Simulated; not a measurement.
Here is a calculation.

The input input.yaml:

```yaml
crystal:
  lattice:
    - [0.0, 3.251, 3.251]
    - [3.251, 0.0, 3.251]
    - [3.251, 3.251, 0.0]
  atoms:
    - { symbol: Au, position: [0.0, 0.0, 0.0] }
    - { symbol: In, position: [0.75, 0.75, 0.75] }
    - { symbol: In, position: [0.25, 0.25, 0.25] }
hamiltonian:
  xc: revpbe
  pseudopotentials: { kind: paw }
  dispersion: d3bj
kpoints:
  mp_grid: { grid: [7, 7, 7] }
scf:
  occupations: { method: fermi_dirac, width: 0.05 }
output:
  forces: true
  stress: true
relax:
  f_tol: 0.01
  max_steps: 40
  cell: { stress_tol: 0.05 }
```

Potentials or basis: built-in PAW.

The run is started by

```console
$ dft run input.yaml --threads 2 --pin off --max-ram 5632MiB --backend cpu --events-out ev --progress --plain --runs-dir out
```

Question: What does it give for the relaxed cell?

Answer: a = 4.643 Å, b = 4.643 Å, c = 4.643 Å, α = 60.00°, β = 60.00°, γ = 60.00°.

Question: What does it give for the space group after relaxing (to 0.05 Å)?

Answer: Fm-3m (No. 225).

Question: What does it give for the relaxed volume?

Answer: 23.59 Å³/atom.

The path:
```tsv
step	energy change (eV)	largest force (eV/Å)	volume (Å³)
1	0.0000	0.0000	68.72
2	-0.0069	0.0000	71.71
3	-0.0098	0.0000	70.77
4	-0.0106	0.0000	70.77
```

Caveat: the plane-wave basis is chosen anew once the cell has moved, so the energies of steps on either side of that aren't comparable; the PAW data sets come from PBE, with cores solved anew for the run's functional, which leaves a small shift of forces and pressure. Zero-point motion and thermal expansion aren't in these numbers.

Cost: the revPBE+D3(BJ) cell relaxation behind this (3 atoms in its input) took 2.5 s (wall time) on 2 threads of Intel Xeon Platinum 8488C (Sapphire Rapids), with a peak memory of 0.45 GiB. The host was shared, so the time is rough. The program was a development build.
